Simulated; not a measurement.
# Trial inputs on SrPb3

All trials start from this input:

```yaml
crystal:
  lattice:
    - [5.0048222633, 0.0, 0.0]
    - [0.0, 5.0048222633, 0.0]
    - [0.0, 0.0, 5.0048222633]
  atoms:
    - { symbol: Sr, position: [0.0, 0.0, 0.0] }
    - { symbol: Pb, position: [0.0, 0.5, 0.5] }
    - { symbol: Pb, position: [0.5, 0.0, 0.5] }
    - { symbol: Pb, position: [0.5, 0.5, 0.0] }
basis:
  ecutwfc: 420
kpoints:
  mp_grid: { grid: [4, 4, 4] }
hamiltonian:
  xc: pbe
scf:
  occupations: { method: gaussian, width: 0.1 }
output:
  forces: true
  stress: true
  eigenvalues: true
```

Command:

```bash
dft run input.yaml --threads 1 --pin off --max-ram 1331MiB --backend cpu --events-out ev --progress --plain --runs-dir out
```

The run converges in 6 SCF iterations on 10 irreducible k-points: pressure 1.64 GPa, no gap.

The inputs are trials, many of them unsound on purpose. Their numbers show the effect of the settings and aren't properties of the material. Each trial's input is given as a difference from the reference's; energies are extrapolated to zero smearing where there is one, and pressure is positive in compression. Charged cells sit in a uniform background, and their pressures hang on that convention.

Question: Trial 1:

```diff
 basis:
-  ecutwfc: 420
+  ecutwfc: "20 Ha"
+  ecutrho_ratio: 5
```

What happens?

Answer: The run converges in 6 SCF iterations on 10 irreducible k-points: energy 0.53 meV per atom below the reference, pressure 1.64 GPa, no gap.

Question: Trial 2:

```diff
 hamiltonian:
-  xc: pbe
+  xc: lda
```

What does the program give?

Answer: The run converges in 6 SCF iterations on 10 irreducible k-points: pressure -2.36 GPa, no gap.

Question: Trial 3:

```diff
 kpoints:
-  mp_grid: { grid: [4, 4, 4] }
+  mp_grid: { grid: [2, 2, 2] }
+magnetization:
+  spin_polarized: true
+  initial_magnetization: 3.0
```

How does this run end?

Answer: The run converges in 16 SCF iterations on 4 irreducible k-points: energy 282 meV per atom above the reference, pressure 1.82 GPa, no gap, cell moment 0.00 μB. It warns that the starting moments were lost.

Question: Trial 4:

```diff
+total_charge: 0.1
 hamiltonian:
-  xc: pbe
+  xc: lda
```

How does this run end?

Answer: The run converges in 6 SCF iterations on 10 irreducible k-points: pressure -2.07 GPa (with the neutralising background of the charged cell), no gap.

Question: Trial 5:

```diff
 basis:
-  ecutwfc: 420
+  ecutwfc: "22 Ry"
 hamiltonian:
-  xc: pbe
+  xc: rpbe
 scf:
+  convergence: { dr2_threshold: "1e-10 eV" }
+magnetization:
+  spin_polarized: true
+  initial_magnetization: 5.0
+  spin_locking: { lock_magnetization: hard }
```

What does the program give?

Answer: The run converges in 11 SCF iterations on 10 irreducible k-points: pressure 9.08 GPa, no gap, cell moment 5.00 μB. It warns that the cutoff lies under the recommended one, 420 eV for these potentials.

Question: Trial 6 (volume scaled):

```diff
 crystal:
   lattice:
-    - [5.0048222633, 0.0, 0.0]
-    - [0.0, 5.0048222633, 0.0]
-    - [0.0, 0.0, 5.0048222633]
+    - [5.0214497019, 0.0, 0.0]
+    - [0.0, 5.0214497019, 0.0]
+    - [0.0, 0.0, 5.0214497019]
   atoms:
-    - { symbol: Sr, position: [0.0, 0.0, 0.0] }
+    - { symbol: Sr, position: [0.0, 0.0, 0.0], spin: 0.5 }
-basis:
-  ecutwfc: 420
+basis: {}
 kpoints:
-  mp_grid: { grid: [4, 4, 4] }
+  mp_grid: { grid: [2, 2, 2], shift: [0.5, 0.5, 0] }
 hamiltonian:
-  xc: pbe
+  xc: pw92
 scf:
-  occupations: { method: gaussian, width: 0.1 }
+  occupations: { method: tetrahedron }
+  lower_state_search: "off"
+  convergence: { dr2_threshold: "1e-8 eV" }
 output:
+  populations: true
+magnetization:
+  spin_polarized: true
```

How does this run end?

Answer: The run converges in 13 SCF iterations on 2 irreducible k-points: pressure -2.49 GPa, gap on the sampled k-points 0.33 eV (the reference is a metal, so it comes from the sampling or the changed settings), cell moment 0.00 μB. It warns that the printed bands weren't solved further after the SCF; that the starting moments were lost; that the state wasn't tested for a lower one; that the SCF threshold is loose for the stress; that the mesh lowers the symmetry; that forces and stress under tetrahedra may miss the energy's slope.

Question: Trial 7:

```diff
 basis:
-  ecutwfc: 420
+  ecutwfc: "13 Ha"
+  ecutrho_ratio: 12
 kpoints:
-  mp_grid: { grid: [4, 4, 4] }
+  mp_grid: { grid: [1, 1, 1] }
 scf:
-  occupations: { method: gaussian, width: 0.1 }
+  occupations: { method: methfessel_paxton, width: 0.013 }
+  eigensolver: { kind: davidson }
+  max_iter: 76
+magnetization:
+  spin_polarized: true
+  initial_magnetization: 0.0
```

What does the program give?

Answer: The run converges in 13 SCF iterations on 1 irreducible k-point: energy 1.37 eV per atom above the reference, pressure 7.98 GPa, no gap, cell moment 0.00 μB. It warns that the cutoff lies under the recommended one, 420 eV for these potentials; that no starting moments were given; that the state wasn't tested for a lower one.

Question: Trial 8:

```diff
 scf:
-  occupations: { method: gaussian, width: 0.1 }
+  occupations: { method: fermi_dirac, width: "600 K" }
+  max_iter: 60
```

What does the program give?

Answer: The run converges in 6 SCF iterations on 10 irreducible k-points: energy 0.33 meV per atom below the reference, pressure 1.63 GPa, no gap.

Wall times with 4 atoms in the input: LDA single point (3 runs), 4.2 to 4.6 s each; PBE single point (5 runs), 5 to 7 s each; RPBE single point, 8.2 s. They ran on one thread (processor not recorded). The times give a sense of scale, and aren't a controlled comparison. The program was a development build.
